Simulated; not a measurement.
Wanted: the native input for a run.

| Property | Result |
| --- | --- |
| Task | band structure |
| Functional | HSEsol |
| Potentials or basis | built-in PAW |
| Cutoff | 420 eV (not typed: the program's choice for these potentials) |
| k mesh | 6 × 6 × 6 |
| Occupations | fermi-dirac, width 0.05 eV |
| Spin | no spin polarisation |
| Path | [["G", "L", "B1"], ["B", "Z", "G", "X"], ["Q", "F", "P1", "Z"], ["L", "P"]] |
| Points for each segment of the path | 4 |

IrPt:

```
Pt Ir
1.0
     1.39242    0.80392    4.49970
    -1.39242    0.80392    4.49970
     0.00000   -1.60783    4.49970
Pt Ir
1 1
Direct
  0.50000 0.50000 0.50000
  0.00000 0.00000 0.00000
```

The cell comes from a database or a generator and needn't be the stable form of this composition.

The input as run:

input

```
crystal:
  lattice:
    - [1.3924249017, 0.8039168918, 4.4996969227]
    - [-1.3924249017, 0.8039168918, 4.4996969227]
    - [0.0, -1.6078337837, 4.4996969227]
  atoms:
    - { symbol: Pt, position: [0.5, 0.5, 0.5] }
    - { symbol: Ir, position: [0.0, 0.0, 0.0] }
hamiltonian:
  xc:
    exchange: hjs_pbesol
    correlation: pbesol
    exx: { coeff: 0.25, omega: 0.207 }
  pseudopotentials: { kind: paw }
kpoints:
  mp_grid: { grid: [6, 6, 6] }
  band_path:
    path:
      - [[0.0, 0.0, 0.0], [0.5, 0.0, 0.0], [0.5, 0.1879463188, -0.1879463188]]
      - [[0.8120536812, 0.5, 0.1879463188], [0.5, 0.5, 0.5], [0.0, 0.0, 0.0], [0.3439731594, 0.0, -0.3439731594]]
      - [[0.6560268406, 0.3439731594, 0.0], [0.5, 0.5, 0.0], [0.6560268406, 0.6560268406, 0.1879463188], [0.5, 0.5, 0.5]]
      - [[0.5, 0.0, 0.0], [0.8120536812, 0.3439731594, 0.3439731594]]
    npoints: 4
scf:
  occupations: { method: fermi_dirac, width: 0.05 }
  n_extra_bands: 6
output:
  forces: true
  stress: true
  eigenvalues: true
  fatbands: false
```

Results of the run:

```json
{
  "Pressure": "-18.9 GPa",
  "Band gap on the k mesh": "none (metal or under the smearing width)"
}
```

Caveat: the k mesh is coarse (spacing up to 0.44 Å⁻¹), so the values aren't converged, least of all with exact exchange; so large a pressure means that the cell lies far from this level's equilibrium, or that cutoff or potentials fall short; spin-orbit coupling is left out, which moves the levels of the heavy elements; the PAW data sets come from PBE, with cores solved anew for the run's functional, which leaves a small shift of forces and pressure; the thresholds are loose for stress.

Run time: 59 s on 1 × NVIDIA H100 80GB HBM3 with 2 threads of AMD EPYC 7R13 Processor (Zen 3) (shared host), peak memory 2.5 GiB.
